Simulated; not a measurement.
Runs of the program on LuSi2Rh2. Symmetry: I4/mmm, No. 139, tetragonal system. The conventional cell has a = 4.005 Å, b = 4.005 Å, c = 9.830 Å, α = 90.00°, β = 90.00°, γ = 90.00°. Around Lu (site symmetry 4/mmm) lie 10 Si at 3.14 to 3.56 Å and 8 Rh at 3.17 Å. Rh (site symmetry -4m2) is surrounded by 4 Si at 2.29 Å. Si (site symmetry 4mm) is surrounded by 4 Rh at 2.29 Å.

```csv
level,spin,cutoff (eV),gap on the mesh (eV),pressure (GPa),largest force (eV/Å)
PBEsol,off,420,none,6.3,3.19
r2SCAN,off,500,none,8.7,3.26
LDA,off,420,none,2.1,(b)
PBEsol,"SOC, no magnetisation",420,none,(c),(a)
```

Alike in all rows: task band structure; potentials or basis built-in PAW; cell as given; k mesh 9 × 9 × 9; smearing fermi-dirac 0.05 eV.

Task: Fill in the values left out.

Result: (a) 3.20; (b) 2.95; (c) 6.1.

Caveats: the PAW data sets come from PBE, with cores solved anew for the run's functional, which leaves a small shift of forces and pressure; forces of over 1 eV/Å show positions far from the minimum, so gaps and moduli don't describe the material at rest; spin-orbit coupling is left out, which moves the levels of the heavy elements (some runs).

A k mesh can miss the band edges, and rows without SOC leave out spin-orbit coupling on Lu, Rh.

A gap of «none» marks a metal or a gap under the smearing width.

Wall-clock times with 5 atoms in the input: LDA band structure, 48 s; PBEsol band structure, 50 s; r2SCAN band structure, 89 s; PBEsol band structure with spin-orbit coupling, 8 min. They ran on one thread of Intel Xeon at 2.3 GHz. This isn't a like-for-like benchmark. The hosts were shared, and the program was a development build.
